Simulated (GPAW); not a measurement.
HgTe (Coloradoite):

```
Hg Te
1.0
     0.00000    3.21450    3.21450
     3.21450    0.00000    3.21450
     3.21450    3.21450    0.00000
Hg Te
1 1
Direct
  0.00000 0.00000 0.00000
  0.75000 0.75000 0.75000
```

| Property | Result |
| --- | --- |
| Program | GPAW 26.7.0 |
| Task | relaxation of cell and atoms |
| Functional | PBEsol |
| Potentials or basis | PAW data sets generated in the run's folder for this functional |
| Cutoff | 600 eV |
| Basis | pw |
| k mesh | 7 × 7 × 7 |
| Occupations | fermi-dirac, width 0.05 eV |
| Spin | no spin polarisation |

At the start: pressure 1.7 GPa; volume 33.22 Å³/atom.

Where does the relaxation end?

Over 3 steps the energy falls by 6.7 meV/atom and the volume is 34.42 Å³/atom (+3.6 %); space group F-43m (No. 216, to 0.05 Å).

The path:
| step | energy change (eV) | largest force (eV/Å) | pressure (GPa) | volume (Å³) |
| --- | --- | --- | --- | --- |
| 1 | 0.0000 | 0.0000 | 1.74 | 66.43 |
| 2 | -0.0050 | 0.0000 | 1.35 | 66.95 |
| 3 | -0.0135 | 0.0000 | 0.07 | 68.85 |

Final structure:
```
Hg Te
1.0
     0.00000    3.25302    3.25302
     3.25302    0.00000    3.25302
     3.25302    3.25302    0.00000
Hg Te
1 1
Direct
  0.00000 0.00000 0.00000
  0.75000 0.75000 0.75000
```

Caveat: the real-space grid changes only in steps as the cell moves.

Cost: the PBEsol cell relaxation behind this (2 atoms in its input) needed 48 s of wall time on one thread of Arm Neoverse V2. The host was shared, so the time is rough.
